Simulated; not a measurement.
Structures of HfBe5: which is lowest?

Plane-wave DFT with scalar-relativistic PAW potentials, cutoff 420 eV, Γ-centred meshes chosen by cell and gap, Gaussian smearing with energies taken to zero width. Every cell was relaxed (cell and atoms) in a run of its own, within the symmetry of its start. Functional: PBE.

Relaxed structures (starts from databases or built by putting these elements on another compound's sites):
A. P6/mmm, 6 atoms in the computed cell, a = 4.526 Å, c = 3.437 Å; sites (symmetry × multiplicity) Hf 6/mmm × 1, Be -6m2 × 2 + mmm × 3; start: database
B. F-43m, 6 atoms in the computed cell, a = 6.365 Å; sites (symmetry × multiplicity) Hf -43m × 4, Be -43m × 4 + .3m × 16; start: built

Task: Rank them by energy. Could pressure change the order?

Result:
| structure | group | E − E(lowest) (meV/atom) | V (Å³/atom) | gap on mesh (eV) |
| --- | --- | --- | --- | --- |
| A | P6/mmm | 0.0 | 10.16 | 0.00 |
| B | F-43m | 352 | 10.74 | 0.00 |

A is lowest, 352 meV/atom under B. The lowest is also the densest of these, so pressure wouldn't bring one of the others in at first order. Other structures may lie lower than all of these, and vibrations aren't counted.

Spin-orbit coupling is left out, which matters for the bands of heavy elements.

Run times: of two timed runs behind this (PBE cell relaxation; inputs of 6 atoms), the shorter took 12 s of wall time and the longer 21 s, on one thread of AMD EPYC 7B13 (Zen 3), where recorded. Some hosts were shared, so the times are rough. The program was a development build.
